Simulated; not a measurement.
**Relaxing AgB₂**

Theory: DFT PBEsol, scalar-relativistic, plane waves, PAW. Run with 420 eV cutoff, 18×18×14 k-mesh, Gaussian smearing of 0.10 eV, no spin polarisation.

What was changed: uniaxial strain along c, with a, b and atoms relaxed: +3.0 %.

Command:

```bash
dft run input.yaml --threads 1 --pin off --max-ram 2560MiB --backend cpu --events-out ev --progress --plain --runs-dir out
```

Input:

```yaml
crystal:
  lattice:
    - [2.9834322575, 0.0, 0.0]
    - [-1.4917161287, 2.5837281254, 0.0]
    - [0.0, 0.0, 4.0669335177]
  atoms:
    - { symbol: Ag, position: [0.0, 0.0, 0.0] }
    - { symbol: B, position: [0.3333333337, 0.6666666663, 0.5] }
    - { symbol: B, position: [0.6666666663, 0.3333333337, 0.5] }
basis:
  ecutwfc: 420
kpoints:
  mp_grid: { grid: [18, 18, 14] }
hamiltonian:
  xc: pbesol
scf:
  occupations: { method: gaussian, width: 0.1 }
output:
  forces: true
  stress: true
  eigenvalues: true
relax:
  adjacent_minimum: "off"
  f_tol: 0.008
  max_steps: 40
  cell: { stress_tol: 0.015, fix: [c, angles] }
```

F is the free energy. Steps run on the plane waves of an earlier cell, but the last one, and at times one on the way, on a freshly chosen basis, so a repeated geometry can differ a little in energy. The held parts of the cell keep their stress, so P needn't end at zero.

Steps:

| step | F − F(1) (eV) | largest force component (eV/Å) | V (Å³/atom) | P (GPa) |
| --- | --- | --- | --- | --- |
| 1 | 0.0000 | 0.000 | 10.450 | -0.71 |
| 2 | -0.0006 | 0.000 | 10.497 | -1.56 |
| 3 | -0.0006 | 0.000 | 10.512 | -1.81 |
| 4 | -0.0008 | 0.000 | 10.512 | -1.81 |

Relaxed structure:

```cif
data_structure
_symmetry_space_group_name_H-M 'P 1'
_symmetry_Int_Tables_number 1
_cell_length_a 2.9922
_cell_length_b 2.9922
_cell_length_c 4.0669
_cell_angle_alpha 90.000
_cell_angle_beta 90.000
_cell_angle_gamma 120.000
_cell_volume 31.53
loop_
_atom_site_label
_atom_site_type_symbol
_atom_site_fract_x
_atom_site_fract_y
_atom_site_fract_z
_atom_site_occupancy
Ag1 Ag 0.00000 0.00000 0.00000 1
B1 B 0.33333 0.66667 0.50000 1
B2 B 0.66667 0.33333 0.50000 1
```

Symmetry: P6/mmm, No. 191, hexagonal system. Conventional cell: a = 2.992 Å, b = 2.992 Å, c = 4.067 Å, α = 90.00°, β = 90.00°, γ = 120.00°. Ag (site symmetry 6/mmm) has 12 B at 2.67 Å and 6 Ag at 2.99 Å as nearest neighbours. B (site symmetry -6m2) is surrounded by 3 B at 1.73 Å.

The run converged. Time: 90 s on 1 thread of Arm Neoverse V1, on a shared host, peak memory 0.61 GiB.